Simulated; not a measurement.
P$_{2}$W: what symmetry allows forces and stress to be

```
P W
1.0
     3.90082   -1.54762   -0.25500
     3.90082    1.54762   -0.25500
    -3.75092    0.00000    6.63687
P W
4 2
Direct
  0.17885 0.17885 0.05314
  0.82115 0.82115 0.94686
  0.62988 0.62988 0.39676
  0.37012 0.37012 0.60324
  0.84984 0.84984 0.31710
  0.15016 0.15016 0.68290
```

All numbers below come from DFT PBEsol, scalar-relativistic, plane waves, PAW.

Cutoff 420 eV; k points 12×12×6 on the computed 6-atom cell (Γ-centred); Gaussian smearing, width 0.10 eV; no spin polarisation.

This distorted cell has space group C2/m, with 4 operations.

Problem. Without a calculation: in which directions can each atom feel a force?

Solution. A force must be left unchanged by every operation that keeps its atom in place, so it lies in the space that those operations leave fixed. Atoms that the group maps onto each other feel forces of one size.
| atom | site symmetry | operations at the site | equivalent to atom | allowed force (Cartesian) |
| --- | --- | --- | --- | --- |
| P1 | m | 2 | 1 | in the plane normal to (0.00, 1.00, 0.00) |
| P2 | m | 2 | 1 | in the plane normal to (0.00, 1.00, 0.00) |
| P3 | m | 2 | 3 | in the plane normal to (0.00, 1.00, 0.00) |
| P4 | m | 2 | 3 | in the plane normal to (0.00, 1.00, 0.00) |
| W5 | m | 2 | 5 | in the plane normal to (0.00, 1.00, 0.00) |
| W6 | m | 2 | 5 | in the plane normal to (0.00, 1.00, 0.00) |

That leaves 6 independent force components of 18. A relaxation in this cell that keeps the symmetry moves the atoms in these directions alone.

Problem. And the stress tensor?

Solution. It must be invariant under the point group, which leaves 4 independent components: yz, xy vanish.

Problem. Do the computed values obey this?

Solution. Yes. Forces (eV/Å):
```
P1  -3.558  0.000 -2.821
P2   3.558  0.000  2.821
P3  -6.581  0.000  0.105
P4   6.581  0.000 -0.105
W5   3.793  0.000 -4.578
W6  -3.793  0.000  4.578
```

Stress (GPa, compression positive, xx yy zz yz xz xy): 68.74 31.39 46.45 0.00 16.06 0.00. The program imposes the same operations on density, forces and stress, so this confirms the analysis and is no independent test of the calculation.

Spin–orbit coupling is left out, which can shift energies with elements as heavy as these.

The PBEsol single point behind this (6 atoms in its input) took 29 s on one thread (processor not recorded). The program was a development build.
